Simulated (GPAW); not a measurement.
Input of a GPAW 26.7.0 run:

File run.py:

```python
from ase import Atoms
from ase.eos import EquationOfState
from ase.io import Trajectory
from ase.units import GPa
from gpaw import GPAW, PW

atoms = Atoms(['Cl', 'Li'],
              cell=[[0.0, 2.56477, 2.56477],
                    [2.56477, 0.0, 2.56477],
                    [2.56477, 2.56477, 0.0]],
              scaled_positions=[[0.5, 0.5, 0.5],
                                [0.0, 0.0, 0.0]],
              pbc=True)

traj = Trajectory('eos.traj', 'w')
volumes, energies = [], []
for x in [0.94, 0.96, 0.98, 1.0, 1.02, 1.04, 1.06]:
    a = atoms.copy()
    a.set_cell(atoms.cell * x**(1 / 3), scale_atoms=True)
    calc = GPAW(mode=PW(800),
                xc='MGGA_X_R2SCAN+MGGA_C_R2SCAN',
                kpts={'size': (9, 9, 9), 'gamma': True},
                occupations={'name': 'fermi-dirac', 'width': 0.05},
                nbands=11,
                convergence={'density': 1e-05, 'energy': 1e-05},
                maxiter=150,
                txt=f'eos-{x:.2f}.txt')
    a.calc = calc
    energies.append(a.get_potential_energy(force_consistent=True))
    volumes.append(a.get_volume())
    p = -a.get_stress()[:3].mean() / GPa
    calc.write(f'eos-{x:.2f}.gpw')
    traj.write(a)
    print(f'{x:.2f} {volumes[-1]:10.4f} A^3 {energies[-1]:14.6f} eV {p:9.3f} GPa', flush=True)

v0, e0, B = EquationOfState(volumes, energies, eos='birchmurnaghan').fit()
print(f'V0 = {v0:.4f} A^3, E0 = {e0:.6f} eV, B0 = {B / GPa:.2f} GPa')
```

Potentials or basis: GPAW PAW data sets (gpaw-data 1.2.1), pw.

Command:

```sh
$ OMP_NUM_THREADS=1 python run.py
```

(1) What does it give for the equilibrium volume?

(2) What does it give for the bulk modulus?

Answers

(1) 16.92 Å³/atom (rough: see the caveat).

(2) 35 GPa (rough).

Caveat: the PAW data sets were made with another functional, which shifts forces and pressure a little.

Run time: a run of the r2SCAN equation of state behind this (2 atoms in its input) took 7.1 min of wall time on one thread of Intel Xeon Platinum 8259CL (Skylake/Cascade Lake). The host was shared with other jobs, which can slow a run.
